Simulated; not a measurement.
# Energy landscape near a Cs$_{3}$Sb structure

The calculation used DFT PBEsol, scalar-relativistic, plane waves, PAW.

Cutoff 420 eV; k points 8×8×8 on the computed 4-atom cell (Γ-centred); Gaussian smearing, width 0.05 eV; no spin polarisation.

Reference cell:

```
CELL_PARAMETERS angstrom
0.00000 4.62278 4.62278
4.62278 0.00000 4.62278
4.62278 4.62278 0.00000
ATOMIC_POSITIONS crystal
Cs 0.75000 0.75000 0.75000
Cs 0.25000 0.25000 0.25000
Cs 0.50000 0.50000 0.50000
Sb 0.00000 0.00000 0.00000
```

Each variant moves atoms of this cell by the vectors given, if any (Å), and then applies a symmetric strain (tensor components, Cartesian axes). The reference cell isn't relaxed at this level. Energies are per atom at zero smearing, counted from the lowest variant. Pressure is positive in compression.

1. strain (xx yy zz yz xz xy, %) -3.89 5.11 5.11 0.00 0.00 0.00
2. strain (xx yy zz yz xz xy, %) -1.29 -1.66 -2.24 -0.58 1.00 0.56; moves: Cs1 (0.056, 0.002, -0.008); Cs2 (-0.015, -0.037, 0.020); Cs3 (-0.071, 0.028, -0.041); Sb4 (0.029, 0.007, 0.029)
3. strain (xx yy zz yz xz xy, %) -0.20 -0.20 -0.20 0.00 0.00 0.00
4. strain (xx yy zz yz xz xy, %) -1.78 -1.78 -1.78 0.00 0.00 0.00

Task: Order the variants by energy, lowest first.

Result: 4 (0.0 meV/atom), 2 (3.1 meV/atom), 3 (6.3 meV/atom), 1 (27.9 meV/atom).

Task: Order them by pressure, highest first.

Result: 2 (-0.18 GPa), 4 (-0.20 GPa), 3 (-0.66 GPa), 1 (-1.12 GPa).

Time and hardware: 4 timed runs behind this (PBEsol single point; inputs of 4 atoms) took 22 s to 3.1 min of wall time each, on one thread (processor not recorded). Launch command: `dft run input.yaml --threads 1 --pin off --max-ram 1331MiB --backend cpu --events-out ev --progress --plain --runs-dir out`. The program was a development build.
